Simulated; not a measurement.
Input, command and steps of a relaxation.

```yaml
crystal:
  lattice:
    - [6.2717778541, 0.0, 0.0]
    - [0.0, 6.700286049, 0.0]
    - [0.0, 0.0, 4.1499331198]
  atoms:
    - { symbol: Ca, position: [0.0, 0.0, 0.0] }
    - { symbol: Ca, position: [0.5, 0.5, 0.5] }
    - { symbol: Br, position: [0.2450940865, 0.3503261628, 0.0] }
    - { symbol: Br, position: [0.7549059135, 0.6496738372, 0.0] }
    - { symbol: Br, position: [0.7450940865, 0.1496738372, 0.5] }
    - { symbol: Br, position: [0.2549059135, 0.8503261628, 0.5] }
basis:
  ecutwfc: 500
kpoints:
  mp_grid: { grid: [4, 4, 6] }
hamiltonian:
  xc: r2scan
scf:
  occupations: { method: gaussian, width: 0.02 }
output:
  forces: true
  stress: true
  eigenvalues: true
  write_density: true
  write_potential: true
  elf: true
  volumetric_format: npy
relax:
  adjacent_minimum: "off"
  f_tol: 0.01
  max_steps: 30
  cell: { stress_tol: 0.1, fix: [volume] }
```

```bash
dft run input.yaml --threads 1 --pin off --max-ram 2560MiB --backend cpu --events-out ev --progress --plain --runs-dir out
```

The calculation used DFT r2SCAN, scalar-relativistic, plane waves, PAW.

The volume is held at 0.88 times that of the relaxed cell.

Of 4 frames 3 are shown, positions in Å and forces in eV/Å; the SCF threshold varies from step to step. Steps run on the plane waves of an earlier cell, with a Pulay correction in the pressure. The basis is chosen afresh for the last frame, the zero of the energies, and at times for earlier ones too; energy and pressure can step there, also at an unchanged geometry. Where two frames share a geometry here, they differ by under 2 meV/atom and 0.3 GPa.

```xyz
6
Lattice="6.2718 0.0000 0.0000 0.0000 6.7003 0.0000 0.0000 0.0000 4.1499" Properties=species:S:1:pos:R:3:forces:R:3 pbc="T T T" step=1 free_energy_over_end_meV_per_atom=0.67 pressure_GPa=4.34
Ca    0.0000    0.0000    0.0000    0.0000    0.0000    0.0000
Ca    3.1359    3.3501    2.0750    0.0000    0.0000    0.0000
Br    1.5372    2.3473    0.0000   -0.0608    0.0077    0.0000
Br    4.7346    4.3530    0.0000    0.0608   -0.0077    0.0000
Br    4.6731    1.0029    2.0750   -0.0608   -0.0077    0.0000
Br    1.5987    5.6974    2.0750    0.0608    0.0077    0.0000
6
Lattice="6.2637 0.0000 0.0000 0.0000 6.7213 0.0000 0.0000 0.0000 4.1423" Properties=species:S:1:pos:R:3:forces:R:3 pbc="T T T" step=2 free_energy_over_end_meV_per_atom=0.22 pressure_GPa=4.04
Ca    0.0000    0.0000    0.0000    0.0000    0.0000    0.0000
Ca    3.1318    3.3606    2.0712    0.0000    0.0000    0.0000
Br    1.4927    2.3803    0.0000    0.0477    0.0083    0.0000
Br    4.7710    4.3409    0.0000   -0.0477   -0.0083    0.0000
Br    4.6245    0.9803    2.0712    0.0477   -0.0083    0.0000
Br    1.6392    5.7410    2.0712   -0.0477    0.0083    0.0000
6
Lattice="6.2731 0.0000 0.0000 0.0000 6.7195 0.0000 0.0000 0.0000 4.1372" Properties=species:S:1:pos:R:3:forces:R:3 pbc="T T T" step=4 free_energy_over_end_meV_per_atom=0.00 pressure_GPa=4.14
Ca    0.0000    0.0000    0.0000    0.0000    0.0000    0.0000
Ca    3.1365    3.3597    2.0686    0.0000    0.0000    0.0000
Br    1.5093    2.3700    0.0000    0.0026    0.0078    0.0000
Br    4.7637    4.3494    0.0000   -0.0026   -0.0078    0.0000
Br    4.6459    0.9897    2.0686    0.0026   -0.0078    0.0000
Br    1.6272    5.7298    2.0686   -0.0026    0.0078    0.0000
```

It took 79 s on 1 thread of Arm Neoverse V2, on a shared host, peak memory 0.8 GiB.